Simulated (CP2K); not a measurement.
A run of CP2K 2026.2 is set up as follows.

zrs_scf.inp

```
&GLOBAL
  PROJECT zrs_scf
  RUN_TYPE ENERGY_FORCE
  PRINT_LEVEL LOW
&END GLOBAL
&FORCE_EVAL
  METHOD QS
  STRESS_TENSOR ANALYTICAL
  &DFT
    BASIS_SET_FILE_NAME BASIS_MOLOPT_UZH
    POTENTIAL_FILE_NAME POTENTIAL_UZH
    &MGRID
      CUTOFF 450
      REL_CUTOFF 60
      NGRIDS 5
    &END MGRID
    &QS
      METHOD GPW
      EPS_DEFAULT 1.0E-10
    &END QS
    &KPOINTS
      SCHEME MONKHORST-PACK 9 9 9
      GAMMA_CENTERED T
      SYMMETRY T
      SYMMETRY_BACKEND SPGLIB
    &END KPOINTS
    &SCF
      SCF_GUESS ATOMIC
      EPS_SCF 1.0E-6
      MAX_SCF 100
      ADDED_MOS 13
      CHOLESKY OFF
      EPS_EIGVAL 1.0E-7
      &DIAGONALIZATION ON
        ALGORITHM STANDARD
      &END DIAGONALIZATION
      &MIXING ON
        METHOD BROYDEN_MIXING
        ALPHA 0.4
        BETA 1.5
        NBUFFER 8
      &END MIXING
      &SMEAR ON
        METHOD FERMI_DIRAC
        ELECTRONIC_TEMPERATURE [K] 580.226
      &END SMEAR
    &END SCF
    &XC
      &XC_FUNCTIONAL
        &GGA_X_PBE_SOL
        &END GGA_X_PBE_SOL
        &GGA_C_PBE_SOL
        &END GGA_C_PBE_SOL
      &END XC_FUNCTIONAL
    &END XC
    &PRINT
      &KPOINTS ON
      &END KPOINTS
      &MULLIKEN ON
      &END MULLIKEN
      &MO ON
        ENERGIES T
        OCCUPATION_NUMBERS T
        &EACH
          QS_SCF 0
        &END EACH
        ADD_LAST NUMERIC
      &END MO
      &LOWDIN ON
      &END LOWDIN
      &HIRSHFELD ON
        SHAPE_FUNCTION DENSITY
      &END HIRSHFELD
      &E_DENSITY_CUBE ON
        STRIDE 1
      &END E_DENSITY_CUBE
      &V_HARTREE_CUBE ON
        STRIDE 1
      &END V_HARTREE_CUBE
      &ELF_CUBE ON
        STRIDE 1
      &END ELF_CUBE
    &END PRINT
  &END DFT
  &SUBSYS
    &CELL
      ABC 3.7123106012 3.7123106012 3.7123106012
      ALPHA_BETA_GAMMA 59.9999999994 59.9999999999 60.0000000002
      PERIODIC XYZ
    &END CELL
    &COORD
      SCALED
      Zr  0.0058330000 0.0148380000 -0.0148130000
      S   0.5021990000 0.4925950000 0.4942900000
    &END COORD
    &KIND Zr
      BASIS_SET TZVP-MOLOPT-PBE-GTH-q12
      POTENTIAL GTH-PBE-q12
    &END KIND
    &KIND S
      BASIS_SET TZVP-MOLOPT-PBE-GTH-q6
      POTENTIAL GTH-PBE-q6
    &END KIND
    &PRINT
      &ATOMIC_COORDINATES ON
      &END ATOMIC_COORDINATES
      &CELL ON
      &END CELL
    &END PRINT
  &END SUBSYS
  &PRINT
    &FORCES ON
    &END FORCES
    &STRESS_TENSOR ON
    &END STRESS_TENSOR
  &END PRINT
&END FORCE_EVAL
```

Potentials or basis: POTENTIAL_UZH Zr GTH-PBE-q12, S GTH-PBE-q6; TZVP-MOLOPT-PBE-GTH basis.

Run with:

```sh
$ OMP_NUM_THREADS=1 cp2k.psmp -i zrs_scf.inp -o zrs_scf.out
```

Q: Estimate the pressure.

A: -5.1 GPa.

Q: Estimate the Mulliken charges.

A: Zr +0.65; S -0.65 e.

Q: Estimate the Hirshfeld charges.

A: Zr +0.14; S -0.14 e.

Stress tensor (GPa, compression positive):
```
-4.90  0.24 -0.48
 0.24 -5.28 -0.07
-0.48 -0.07 -4.99
```

Caveat: the potentials were made for another functional, which shifts forces and pressure; the basis of atomic orbitals isn't converged, which shifts pressures, moduli and gaps.

Timing: the PBEsol single point behind this (2 atoms in its input) took 1.8 min of wall time on one thread of Arm Neoverse V1. The host was shared with other jobs.
